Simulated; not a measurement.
# NbRu3 (P-6m2): equation of state

How stiff is NbRu3 in PBE, and what volume does it want? The cell is scaled to several volumes.

All numbers are computed with an electronic-structure code; they aren't measurements. Logs are shortened: lines on timing, memory, paths and dates and some standing lists are left out, and cuts for length are marked.

## Step 1: Starting point

Symmetry: P-6m2, No. 187, hexagonal system. Conventional cell: a = 2.775 Å, b = 2.775 Å, c = 9.013 Å, α = 90.00°, β = 90.00°, γ = 120.00°. Ru (site symmetry 3m) is surrounded by 9 Ru at 2.66 to 2.78 Å and 3 Nb at 2.88 Å. Ru (site symmetry -6m2) has 12 Ru at 2.66 to 2.78 Å as nearest neighbours. Around Nb (site symmetry -6m2) lie 6 Nb at 2.78 Å and 6 Ru at 2.88 Å.

The cell comes from a database or a generator and needn't be the stable form of this composition.

## Step 2: Single point, PBE, 14.13 Å³/atom (volume scaled by 0.94)

Input file input.yaml:

```yaml
crystal:
  lattice:
    - [2.7184106875, 0.0, 0.0]
    - [-1.3592053437, 2.3542127133, 0.0]
    - [0.0, 0.0, 8.8292711473]
  atoms:
    - { symbol: Ru, position: [0.3333333333, 0.6666666667, 0.235094] }
    - { symbol: Ru, position: [0.3333333333, 0.6666666667, 0.764906] }
    - { symbol: Ru, position: [0.0, 0.0, 0.0] }
    - { symbol: Nb, position: [0.0, 0.0, 0.5] }
hamiltonian:
  xc: pbe
  pseudopotentials: { kind: paw }
kpoints:
  mp_grid: { grid: [11, 11, 3] }
scf:
  occupations: { method: fermi_dirac, width: 0.05 }
output:
  forces: true
  stress: true
  eigenvalues: true
  write_density: true
  write_potential: true
  elf: true
  volumetric_format: npy
```

Potentials or basis: built-in PAW.

On the command line:

```
dft run input.yaml --threads 2 --pin off --max-ram 5120MiB --backend cpu --events-out ev --progress --plain --runs-dir out
```

What it wrote:

```text
Warning: RAYON_NUM_THREADS=2 ignored (pool sized by the plan → 2); use --threads N
Engine: dft, x86_64-unknown-linux-gnu
Pseudopotentials: kind: paw
Pseudopotential: Ru, paw, valence charge 16, recommended cutoff 420 eV (normal), Ru.paw
Pseudopotential: Nb, paw, valence charge 13, recommended cutoff 420 eV (normal), Nb.paw
Functional definition: PBE
  parameter kappa = 0.804
  parameter beta = 0.06672455060314922
  exchange = pbe_x(kappa = kappa, mu = beta*pi^2/3)
  correlation = pbe_c(beta = beta)
Crystal: 4 atoms, lattice volume = 56.505 Å³
Basis set: ecut = 420 eV, 1091 PW (Γ), exchange–correlation on 40×40×120 points (8 copies of the dense FFT grid, shifted against one another)
Bands: 37, of which v1, the nominal top of the filled ones, is band 31 counted from 1 (30 counted from 0)
Symmetry: 12 space group operations
Space group: P-6m2 (ITA 187), of the structure as read, at distance tolerance 3.8e-5 Å
k-points: 32 of 363 (time reversal used)
Non-local potential: Ru, projectors of the file, l = 0: 3, l = 1: 2, l = 2: 2, l = 3: 1
Non-local potential: Nb, projectors of the file, l = 0: 3, l = 1: 2, l = 2: 2, l = 3: 1
PAW form: soft (Blöchl's): semilocal exchange-correlation on the pseudo side does not see the compensation charge
PAW one-centre angular grid: Ru, 590 points (default); XC on 64 Gauss nodes
PAW one-centre angular grid: Nb, 590 points (default); XC on 64 Gauss nodes
Initial density: superposition of atomic densities (neutral atoms: chi_scale 0, normalization atom), corrected by the library's trained network
Initial wavefunctions: pseudopotential atomic-orbital guess
Functional: x = pbe(κ = 0.804, μ = 0.2195149727645171), c = pbe(β = 0.06672455060314922)
SCF iter   1: F=—  HF=-22188.103137 eV  |F-HF|=—  |Δ(HF+E_count)|=         —  Δρ=1.39e-2  dr2=2.85e-1  ethr=1.77e-3  ⟨swp⟩=5.5  Hψ=3927  notcnv=0
preconditioner: auto → Kerker (q_TF=auto, 2.763 Å⁻¹)  [metal: Δε(μ)=0.020 eV  Ē_g=4.853 eV  σ=0.050 eV  W_gap=0.10  n_scr=24 (ndim 8)  ℏωp=26.6 eV  f_vac=0.000  D(μ)=3.25/eV (n_scr^D=38)]
SCF iter   2: F=—  HF=-22188.094122 eV  |F-HF|=—  |Δ(HF+E_count)|=   9.02e-3  Δρ=7.35e-3  dr2=8.50e-2  ethr=4.67e-4  ⟨swp⟩=1.0  Hψ=1442  notcnv=0
SCF iter   3: F=—  HF=-22188.089658 eV  |F-HF|=—  |Δ(HF+E_count)|=   4.46e-3  Δρ=9.59e-4  dr2=1.11e-3  ethr=1.39e-4  ⟨swp⟩=1.1  Hψ=1174  notcnv=0
SCF iter   4: F=—  HF=-22188.089557 eV  |F-HF|=—  |Δ(HF+E_count)|=   1.02e-4  Δρ=1.99e-4  dr2=3.93e-5  ethr=1.82e-6  ⟨swp⟩=2.6  Hψ=2033  notcnv=0
SCF iter   5: F=—  HF=-22188.089577 eV  |F-HF|=—  |Δ(HF+E_count)|=   2.06e-5  Δρ=6.15e-5  dr2=8.37e-6  ethr=6.44e-8  ⟨swp⟩=2.1  Hψ=1649  notcnv=0  defer=2
SCF iter   6: F=—  HF=-22188.089577 eV  |F-HF|=—  |Δ(HF+E_count)|=   4.77e-7  Δρ=1.85e-5  dr2=1.69e-7  ethr=1.37e-8  ⟨swp⟩=1.3  Hψ=1210  notcnv=0  defer=2
SCF iter   7: F=-22188.089577 eV  HF=-22188.089577 eV  |F-HF|=6.09e-9  |Δ(HF+E_count)|=   1.12e-9  Δρ=4.17e-6  dr2=1.07e-8  ethr=1.64e-10  ⟨swp⟩=9.0  Hψ=7033  notcnv=0
SCF 1 converged in 7 iterations: F = -22188.089577 eV  dr2 = 1.07e-8
SCF converged after 7 iterations
Free energy (F): -22188.089577 eV
Harris-Foulkes:  -22188.089577 eV  (|F-HF|=6.09e-9)
Internal energy: -22188.063327 eV  (E = F + TS)
E sigma→0 (E₀):  -22188.076452 eV
Entropy (-TS):   -0.026250 eV (-6.562 meV/atom)
Fermi energy:    22.795205 eV
--- Per-component energies (eV) ---
  E_band       = -198.125203
  E_kinetic    = 1946.150244
  E_local      = -4869.522455  (includes V_loc(G=0)·N_el)
  E_nonlocal   = 1149.788604
  E_hartree    = 1642.003077
  E_xc         = -750.309099
  E_vxc        = -934.843196  (∫ρ·V_xc dr)
  E_paw        = -13456.270591  (= ΣΔE_a)
  E_vpaw       = -773.705223  (= ΣTr[D̂ρ^β])
  E_aug_tail   = -0.000547  (compensation charges beyond the density's cutoff)
  E_ewald      = -7849.902560
  E_smearing   = -0.026250  (= −TS)
  E_closure    = 0.000000  (closes the sum)
  Σ components = -22188.089577   (vs F -22188.089577, Δ=0.00e0)
--- Forces (eV/Å), atoms counted from 1 ---
  atom   1  Ru    -0.00000000     0.00000000     0.10310808
  atom   2  Ru    -0.00000000     0.00000000    -0.10310808
  atom   3  Ru     0.00000000    -0.00000000    -0.00000000
  atom   4  Nb     0.00000000    -0.00000000    -0.00000000
  max |Σ_I F_I| component: 3.47e-17 eV/Å
--- Stress (GPa, compression-positive) ---
       13.758757       0.000000      -0.000000
        0.000000      13.758757       0.000000
       -0.000000       0.000000      15.293152
  P = ⅓ Tr σ = 14.2702 GPa (142.702 kbar)
--- Band table (eV; the first three rows and the last of 32) ---
  k-point 0: bands = ["-50.3895", "-50.0142", "-49.9918", "-31.8192", "-20.7072", "-20.0460", "-19.9920", "-19.9920", "-19.7154", "-19.6132", "-19.6132", "-19.5972", "-19.5972", "-7.9463", "-6.7980", "-6.7980", "15.1186", "16.6303", "16.9729", "17.8064", "19.9270", "19.9270", "20.1905", "20.1905", "20.2685", "20.5510", "20.7691", "20.7691", "21.1366", "21.8681", "21.8681", "22.6111", "22.6111", "23.8703", "23.8703", "23.9815", "23.9815"]
  k-point 1: bands = ["-50.3895", "-50.0143", "-49.9918", "-31.8192", "-20.7046", "-20.0548", "-19.9920", "-19.9920", "-19.7092", "-19.6133", "-19.6133", "-19.5972", "-19.5972", "-7.9465", "-6.7980", "-6.7980", "15.3486", "16.3807", "16.7543", "17.7986", "19.9171", "19.9171", "20.1950", "20.1950", "20.3084", "20.7568", "20.7602", "20.7602", "21.7540", "21.8774", "21.8774", "22.8214", "22.8214", "23.3611", "23.3611", "23.4369", "24.2715"]
  k-point 2: bands = ["-50.3801", "-50.0063", "-49.9854", "-31.7904", "-20.6878", "-20.1238", "-20.0077", "-19.9645", "-19.7510", "-19.6548", "-19.6392", "-19.6269", "-19.6088", "-7.9196", "-6.9752", "-6.8368", "15.4224", "16.8773", "17.2502", "18.0822", "19.6448", "19.6702", "20.1427", "20.1473", "20.3444", "20.4808", "20.8285", "20.9945", "21.3138", "21.5683", "21.7633", "22.6015", "22.6934", "22.7430", "23.9201", "24.0175", "24.1440"]
  k-point 31: bands = ["-50.2556", "-49.9018", "-49.9017", "-31.3994", "-20.6402", "-20.4987", "-20.4837", "-20.1500", "-20.0976", "-19.9988", "-19.9444", "-19.8677", "-19.8045", "-8.4265", "-8.0344", "-7.5597", "17.4726", "17.9954", "18.2885", "18.5585", "18.8429", "19.1312", "19.3371", "19.6191", "20.2938", "20.5107", "20.9537", "21.4609", "21.8225", "22.6231", "23.4112", "24.0323", "24.4558", "24.7703", "24.8021", "26.3710", "29.7445"]
```

Run time: 1.8 s. Hardware: 2 threads of Intel Xeon Gold 6455B (Sapphire Rapids), shared host; peak memory 0.38 GiB.

What came out:

```
Free energy            : -22188.0896 eV
Pressure               : 14.3 GPa
Largest force          : 0.103 eV/Å
Band gap on the k mesh : none (metal or under the smearing width)
```

(Part 1 of 2 ends here.)
